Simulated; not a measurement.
## Structure relaxation of Ge₂Mo

Level of theory: DFT PBE, scalar-relativistic, plane waves, PAW. Cutoff 420 eV, Γ-centred k mesh, Gaussian smearing, no spin polarisation in the final step.

The start is a database structure of Ge₂Mo, space group I4/mmm (No. 139).

```
CELL_PARAMETERS angstrom
-1.66010 1.66010 4.09319
1.66010 -1.66010 4.09319
1.66010 1.66010 -4.09319
ATOMIC_POSITIONS crystal
Ge 0.66167 0.66167 0.00000
Ge 0.33833 0.33833 0.00000
Mo 0.00000 0.00000 0.00000
```

Steps on the 20×20×20 mesh (3 atoms). 4 of 5 steps are shown, and the free energy counts from the last. Trial steps that were taken back and renewals of the plane-wave basis can be among the rows.

| step | ΔF (meV/atom) | V (Å³/atom) | P (GPa) | largest force component (eV/Å) |
| --- | --- | --- | --- | --- |
| 1 | 4.4 | 15.04 | 3.86 | 0.096 |
| 2 | 1.6 | 15.59 | -2.19 | 0.044 |
| 3 | 0.1 | 15.38 | -0.07 | 0.014 |
| 5 | 0.0 | 15.38 | 0.00 | 0.003 |

A final relaxation ran on a 20×20×20 mesh. The relaxed crystal, I4/mmm (No. 139):

```cif
data_structure
_symmetry_space_group_name_H-M 'I4/mmm'
_symmetry_Int_Tables_number 139
_cell_length_a 3.3368
_cell_length_b 3.3368
_cell_length_c 8.2865
_cell_angle_alpha 90.000
_cell_angle_beta 90.000
_cell_angle_gamma 90.000
_cell_volume 92.26
loop_
_atom_site_label
_atom_site_type_symbol
_atom_site_symmetry_multiplicity
_atom_site_Wyckoff_symbol
_atom_site_fract_x
_atom_site_fract_y
_atom_site_fract_z
_atom_site_occupancy
Ge1 Ge 4 e 0.50000 0.50000 0.16169 1
Mo1 Mo 2 a 0.00000 0.00000 0.00000 1
```

- Volume per atom: 15.38 Å³
- Density: 8.68 g/cm³
- Energy over the elements: -0.14 eV/atom
- Gap on the 20×20×20 mesh: 0 eV (a metal)

The zero of energy is the elements' standard structures at the same level; no fitted shifts are applied.

The final run used a 20×20×20 mesh on its 3-atom cell and 0.10 eV smearing. The k mesh leaves about 4 meV/atom of noise in metals.

Symmetry constrained the relaxation, so the result can be a saddle point.

Cost: 2 runs of about 1.8 core-minutes in all, on Intel Xeon 6975P-C (Granite Rapids) (shared hosts).